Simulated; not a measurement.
The calculation used DFT PBEsol, scalar-relativistic, plane waves, PAW.

Plane waves to 420 eV, a k mesh through Γ of 12×12×8 on the computed 4-atom cell and Gaussian smearing (0.10 eV); no spin polarisation.

Structure with the computed forces (eV/Å) in the last three columns:

```xyz
4
Lattice="4.5969 0.0000 0.0000 -2.2985 3.9810 0.0000 0.0000 0.0000 5.2188" Properties=species:S:1:pos:R:3:forces:R:3 pbc="T T T" pressure_GPa=-3.28
Ba    0.0000    2.6540    0.1756    0.0000    0.0000   -0.0620
Ga    0.0000    0.0000    2.9531    0.0000    0.0000   -3.3950
Ge    2.2985    1.3270    2.2980    0.0000    0.0000    0.0050
H     0.0000    0.0000    4.3842    0.0000    0.0000    3.4520
```

Stress tensor (GPa, compression positive):

```
-6.95  0.00  0.00
 0.00 -6.95  0.00
 0.00  0.00  4.05
```

Run time: the PBEsol single point behind this (4 atoms in its input) needed 52 s on one thread (processor not recorded). The program was a development build.
